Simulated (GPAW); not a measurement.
Crystal: Fe3Ge.

```
Ge Fe
1.0
     0.00000    2.87559    2.87559
     2.87559    0.00000    2.87559
     2.87559    2.87559    0.00000
Ge Fe
1 3
Cartesian
  0.0000 0.0000 0.0000
  4.3134 4.3134 4.3134
  1.4378 1.4378 1.4378
  2.8756 2.8756 2.8756
```

The cell comes from a database or a generator and needn't be the stable form of this composition.

Base run:

- Program: GPAW 26.7.0
- Functional: PBEsol
- Potentials or basis: PAW data sets generated in the run's folder for this functional
- Cutoff: 600 eV
- Basis: pw
- k mesh: 8 × 8 × 8
- Occupations: fermi-dirac, width 0.05 eV
- Spin: collinear spin, ferromagnetic start
- Starting moments: [0.0, 3.0, 3.0, 3.0] μB
- Hubbard terms: Fe d U = 8 eV

Its results: pressure 31.3 GPa; net moment 9.62 μB per cell; site moments Ge -0.01; Fe +3.54, +3.09 μB.

Problem. The run is repeated on the same cell with these changes: hubbard terms from Fe d U = 8 eV to Fe d U = 4 eV. What comes out?

Solution. Pressure 14.9 GPa; net moment 8.64 μB per cell; site moments Ge -0.04; Fe +3.03, +2.92 μB.

Caveats: the U is typed as a test and isn't derived for this compound; the pressure on the cell as given is tens of GPa (some runs).

Not every run made on this cell is shown here.

Run times: of two timed runs behind this (PBEsol+U band structure; inputs of 4 atoms), the shorter took 4.5 min of wall time and the longer 4.6 min, on one thread of Arm Neoverse V1. The hosts were shared, so the times are rough.
